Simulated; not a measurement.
Level of theory: DFT PBE, scalar-relativistic, plane waves, PAW. Settings: cutoff 420 eV, Γ-centred meshes spaced at most about 0.3 Å⁻¹, and about 0.25 Å⁻¹ or finer for metals (2π included), Gaussian smearing. No spin polarisation.

All energies are static (0 K, no zero-point motion).

Two forms of ZrC were relaxed alike.

1.

```
CELL_PARAMETERS angstrom
3.37576 0.00000 0.00000
-1.68788 2.92349 0.00000
0.00000 0.00000 5.28230
ATOMIC_POSITIONS crystal
Zr 0.33333 0.66667 0.25000
Zr 0.66667 0.33333 0.75000
C 0.00000 0.00000 0.00000
C 0.00000 0.00000 0.50000
```

2.

```
CELL_PARAMETERS angstrom
3.31078 0.00000 0.00000
-1.65539 2.86722 0.00000
0.00000 0.00000 11.36036
ATOMIC_POSITIONS crystal
Zr 0.66667 0.33333 0.88062
Zr 0.33333 0.66667 0.11938
Zr 0.33333 0.66667 0.38062
Zr 0.66667 0.33333 0.61938
C 0.00000 0.00000 0.00000
C 0.00000 0.00000 0.50000
C 0.66667 0.33333 0.25000
C 0.33333 0.66667 0.75000
```

**Question.** Which is lower in energy, and by how much?

**Answer.** Cell 1 is lower, by 124 meV/atom. Cell 1 has the anti-nickel arsenide type, space group P6_3/mmc (No. 194), 13.0 Å³/atom and no gap on its mesh; cell 2 has space group P6_3/mmc (No. 194), 13.5 Å³/atom and no gap. Counting C atoms around Zr (those within 1.25 times the shortest such distance or 1.15 times the sum of covalent radii), cell 1 and cell 2 both have Zr 6. The denser one is the lower, and pressure would at first widen the difference. Origin: cell 1, reached from a Materials Project cell; cell 2, invented. The lowest form computed isn't among them: it has the rock salt type, space group Fm-3m (No. 225), 13.1 Å³/atom, is reached from a cell as deposited in COD and lies 168 meV/atom below the best shown.

Cells relaxed within their symmetry can be saddle points. Some candidate types were left out of the draw beforehand, so a known form may be missing.
